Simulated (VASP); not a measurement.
LiC in VASP 6.6.1, single-point calculation

INCAR

```
LREAL = .FALSE.
EDIFF = 1E-7
NBANDS = 15
ISMEAR = 0
SIGMA = 0.2
LWAVE = .FALSE.
ISIF = 2
LCHARG = .FALSE.
PREC = Accurate
NELM = 120
NELECT = 14.5
IBRION = -1
NSW = 0
GGA = PE
LASPH = .TRUE.
ENCUT = 520
```

KPOINTS

```
KPOINTS created by Atomic Simulation Environment
0
Gamma
8 8 8
0 0 0
```

POSCAR

```
Li C
 1.0000000000000000
    -1.8431339385000001    2.4613676866000000    2.6626974811999999
     1.8431339385000001   -2.4613676866000000    2.6626974811999999
     1.8431339385000001    2.4613676866000000   -2.6626974811999999
 Li  C
   2   2
Cartesian
 -0.0000000000000002  2.4613676866000000  1.2717196950696255
  1.8431339385000003  0.0000000000000003  1.3909777861303740
 -0.0000000000000001  4.2968435536937060  0.0000000000000000
 -0.0000000000000000  0.6258918195062941 -0.0000000000000000
```

The recommended PBE PAW datasets give the neutral cell 14 valence electrons.

Command

```
mpirun -np 1 vasp_std
```

Question: How does this run end, and what does it give?

Answer: It converged. Results: pressure 8.3 GPa; largest force 2.74 eV/Å.

OSZICAR

```
N       E                     dE             d eps       ncg     rms          rms(c)
DAV:   1     0.465122342049E+02    0.46512E+02   -0.59921E+03  2850   0.931E+02
DAV:   2    -0.154645184226E+02   -0.61977E+02   -0.58967E+02  3641   0.208E+02
DAV:   3    -0.235485609595E+02   -0.80840E+01   -0.80126E+01  5595   0.477E+01
DAV:   4    -0.236705861635E+02   -0.12203E+00   -0.12201E+00  3257   0.866E+00
DAV:   5    -0.236733525345E+02   -0.27664E-02   -0.27661E-02  4323   0.898E-01    0.844E+00
DAV:   6    -0.206226632771E+02    0.30507E+01   -0.38563E+00  3319   0.115E+01    0.344E+00
DAV:   7    -0.204907505182E+02    0.13191E+00   -0.98755E-01  3866   0.574E+00    0.188E+00
DAV:   8    -0.204979247688E+02   -0.71743E-02   -0.10642E-01  3696   0.188E+00    0.323E-01
DAV:   9    -0.204948851978E+02    0.30396E-02   -0.96808E-03  3712   0.576E-01    0.140E-01
DAV:  10    -0.204954480231E+02   -0.56283E-03   -0.12087E-03  3692   0.212E-01    0.354E-02
DAV:  11    -0.204954787260E+02   -0.30703E-04   -0.72238E-05  3899   0.607E-02    0.144E-02
DAV:  12    -0.204954840944E+02   -0.53683E-05   -0.66683E-06  3656   0.212E-02    0.673E-03
DAV:  13    -0.204954839695E+02    0.12484E-06   -0.98655E-07  4036   0.792E-03    0.185E-03
DAV:  14    -0.204954839199E+02    0.49585E-07   -0.12510E-07  3071   0.281E-03
   1 F= -.20495484E+02 E0= -.20482494E+02  d E =-.259797E-01
```

The cell is charged and sits in a uniform background.

On sound settings PBE gives a gap of 3.49 eV on its mesh and a pressure of -0.4 GPa for the intended cell.

Cost: the VASP run behind this (4 atoms in its input) took 49 s (wall time) on one MPI rank of Intel Xeon Platinum 8488C. The host was shared with other jobs, which can slow a run.
